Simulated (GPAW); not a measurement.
Si2Ni:

```
Ni Si
1.0
     0.00000    2.70300    2.70300
     2.70300    0.00000    2.70300
     2.70300    2.70300    0.00000
Ni Si
1 2
Direct
  0.00000 0.00000 0.00000
  0.75000 0.75000 0.75000
  0.25000 0.25000 0.25000
```

| Property | Result |
| --- | --- |
| Program | GPAW 26.7.0 |
| Task | relaxation of cell and atoms |
| Functional | PBE |
| Potentials or basis | GPAW PAW data sets (gpaw-data 1.2.1) |
| Cutoff | 600 eV |
| Basis | pw |
| k mesh | 9 × 9 × 9 |
| Occupations | fermi-dirac, width 0.05 eV |
| Spin | collinear spin, ferromagnetic start |
| Starting moments | [1.0, 0.0, 0.0] μB |

At the start: pressure 5.0 GPa; volume 13.17 Å³/atom.

How do energy, volume and symmetry change on relaxing?

Over 3 steps the energy falls by 7.1 meV/atom and the volume is 13.60 Å³/atom (+3.3 %); space group Fm-3m (No. 225, to 0.05 Å); moment 0.00 μB per cell.

Step by step:
```tsv
step	energy change (eV)	largest force (eV/Å)	pressure (GPa)	volume (Å³)
1	0.0000	0.0000	5.04	39.50
2	-0.0069	0.0000	4.09	39.73
3	-0.0213	0.0000	0.11	40.79
```

Final structure:
```xyz
3
Lattice="0.0000 2.7321 2.7321 2.7321 0.0000 2.7321 2.7321 2.7321 0.0000" Properties=species:S:1:pos:R:3 pbc="T T T"
Ni    0.0000    0.0000    0.0000
Si    4.0981    4.0981    4.0981
Si    1.3660    1.3660    1.3660
```

Caveat: each step starts from the last one's moments, so a moment once lost doesn't come back; the stock nickel data set gives pressures a few GPa off other programs; the real-space grid changes only in steps as the cell moves.

Run time: the PBE cell relaxation behind this (3 atoms in its input) took 3 min (wall time) on one thread of Arm Neoverse V1. The host was shared, so the time is rough.
